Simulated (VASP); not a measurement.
# Results of a VASP single-point calculation on RbCl (strained measured structure)

POSCAR

```
Rb Cl
 1.0000000000000000
     0.0000000000000000    3.2168024021999999    3.3057264434999998
     3.2168024021999999    0.0000000000000000    3.3057264434999998
     3.2168024021999999    3.2168024021999999    0.0000000000000000
 Rb  Cl
   1   1
Cartesian
  0.0000000000000000  0.0000000000000000  0.0000000000000000
  3.2168024021999999  3.2168024021999999  3.3057264434999998
```

The gap between bands v and c is 5.72 eV and the least direct gap is 5.72 eV.

Band v is the last that the valence electrons fill when counted band by band, and c is the next. Levels in eV from the top of v:

| point | v−1 | v | c | c+1 |
| --- | --- | --- | --- | --- |
| Γ | 0.00 | 0.00 | 5.72 | 8.50 |
| X | -0.14 | -0.10 | 6.60 | 9.09 |
| K | -0.34 | -0.24 | 7.47 | 9.33 |
| L | -0.39 | -0.38 | 8.34 | 8.66 |
| W | -0.30 | -0.23 | 8.21 | 8.27 |

Which of these levels of theory gave these results?
A. HSE06
B. r²SCAN
C. PBEsol
D. PBE with spin–orbit coupling
E. LDA
F. PBE0
G. PBE

B.

The INCAR was:

```
PREC = Accurate
LCHARG = .TRUE.
ISMEAR = 0
METAGGA = R2SCAN
ALGO = Normal
ENCUT = 520
NBANDS = 15
NSW = 0
IBRION = -1
EDIFF = 1E-7
LWAVE = .FALSE.
LREAL = .FALSE.
NELM = 120
LASPH = .TRUE.
ISIF = 2
LELF = .TRUE.
SIGMA = 0.01
```

Run time: the r2SCAN single point behind this (2 atoms in its input) took 1.9 min of wall time on one MPI rank of Intel Xeon Platinum 8488C. Command: `mpirun -np 1 vasp_std`. The host was shared with other jobs, which can slow a run.
